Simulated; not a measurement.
Relaxing SrIr₂

The calculation used DFT PBE, scalar-relativistic, plane waves, PAW.

The start is a database structure of SrIr₂, space group Fd-3m (No. 227).

Input of the last, converged step (default PAW datasets):

```yaml
crystal:
  lattice:
    - [0.0, 3.8728985351, 3.8728985351]
    - [3.8728985351, 0.0, 3.8728985351]
    - [3.8728985351, 3.8728985351, 0.0]
  atoms:
    - { symbol: Sr, position: [0.0, 0.0, 0.0] }
    - { symbol: Sr, position: [0.25, 0.25, 0.25] }
    - { symbol: Ir, position: [0.625, 0.625, 0.625] }
    - { symbol: Ir, position: [0.125, 0.625, 0.625] }
    - { symbol: Ir, position: [0.625, 0.625, 0.125] }
    - { symbol: Ir, position: [0.625, 0.125, 0.625] }
basis:
  ecutwfc: 420
kpoints:
  mp_grid: { grid: [8, 8, 8] }
hamiltonian:
  xc: pbe
scf:
  occupations: { method: gaussian, width: 0.1 }
output:
  forces: true
  stress: true
  eigenvalues: true
relax:
  adjacent_minimum: "off"
  f_tol: 0.01
  max_steps: 80
  cell: { stress_tol: 0.05 }
```

Launched as:

```bash
dft run input.yaml --threads 1 --pin off --max-ram 2560MiB --backend cpu --events-out ev --progress --plain --runs-dir out
```

Time: 26 s on 1 thread of Intel(R) Xeon(R) Platinum 8259CL CPU @ 2.50GHz (Skylake/Cascade Lake) (shared host), peak memory 0.52 GiB.

The program printed at the end:

```
SCF converged after 8 iterations
Free energy (F): -54831.239397 eV
Harris-Foulkes:  -54831.239397 eV  (|F-HF|=7.28e-12)
Internal energy: -54831.204354 eV  (E = F + TS)
E sigma→0 (E₀):  -54831.221875 eV
Entropy (-TS):   -0.035042 eV (-5.840 meV/atom)
Fermi energy:    16.671968 eV
--- Per-component energies (eV) ---
  E_band       = -856.494403
  E_kinetic    = 2984.204065
  E_local      = -7792.977128  (includes V_loc(G=0)·N_el)
  E_nonlocal   = 700.773708
  E_hartree    = 2893.224921
  E_xc         = -1418.525842
  E_vxc        = -1524.320741  (∫ρ·V_xc dr)
  E_paw        = -42283.917781  (= ΣΔE_a)
  E_vpaw       = -1010.624370  (= ΣTr[D̂ρ^β])
  E_aug_tail   = 0.000227  (compensation charges beyond the density's cutoff)
  E_ewald      = -9913.986524
  E_smearing   = -0.035042  (= −TS)
  E_closure    =  0.000000  (closes the sum)
  Σ components = -54831.239397   (vs F -54831.239397, Δ=0.00e0)
--- Forces (eV/Å), atoms counted from 1 ---
  atom   1  Sr     0.00000000     0.00000000     0.00000000
  atom   2  Sr     0.00000000     0.00000000     0.00000000
  atom   3  Ir     0.00000000     0.00000000     0.00000000
  atom   4  Ir     0.00000000     0.00000000     0.00000000
  atom   5  Ir     0.00000000     0.00000000     0.00000000
  atom   6  Ir     0.00000000     0.00000000     0.00000000
  max |Σ_I F_I| component: 2.08e-17 eV/Å
--- Stress (GPa, compression-positive) ---
       -0.019569       0.000000       0.000000
        0.000000      -0.019569       0.000000
        0.000000       0.000000      -0.019569
  P = ⅓ Tr σ = -0.0196 GPa (-0.196 kbar)
--- Relaxed structure (1 steps of the walk, 1 accepted, 1 SCFs on fresh bases) ---
  F+E_penalty+E_count = -54831.23939650 eV   max|allowed force component| = 9.348e-18 eV/Å   (the final SCF, on the basis selected at the relaxed cell)
  cell:  # Å, volume = 116.1819 Å³
    - [0.0, 3.872899, 3.872899]
    - [3.872899, 0.0, 3.872899]
    - [3.872899, 3.872899, 0.0]
  atoms:
    - { symbol: Sr, position: [0.0, 0.0, 0.0] }
    - { symbol: Sr, position: [0.25, 0.25, 0.25] }
    - { symbol: Ir, position: [0.625, 0.625, 0.625] }
    - { symbol: Ir, position: [0.125, 0.625, 0.625] }
    - { symbol: Ir, position: [0.625, 0.625, 0.125] }
    - { symbol: Ir, position: [0.625, 0.125, 0.625] }
```

Total energies depend on the potentials used, so only differences within one code and one set of settings carry meaning.

The result has space group Fd-3m (No. 227). Sr has 12 Ir at 3.21 Å and 4 Sr at 3.35 Å; Ir is coordinated by 6 Ir at 2.74 Å and 6 Sr at 3.21 Å.

Against the elements it lies at -0.25 eV/atom. The zero of energy is the elements' standard structures at the same level; no fitted shifts are applied.

For metals, differences of a few meV/atom aren't resolved. Spin–orbit coupling is left out.

A structure relaxed within its symmetry needn't be a true minimum.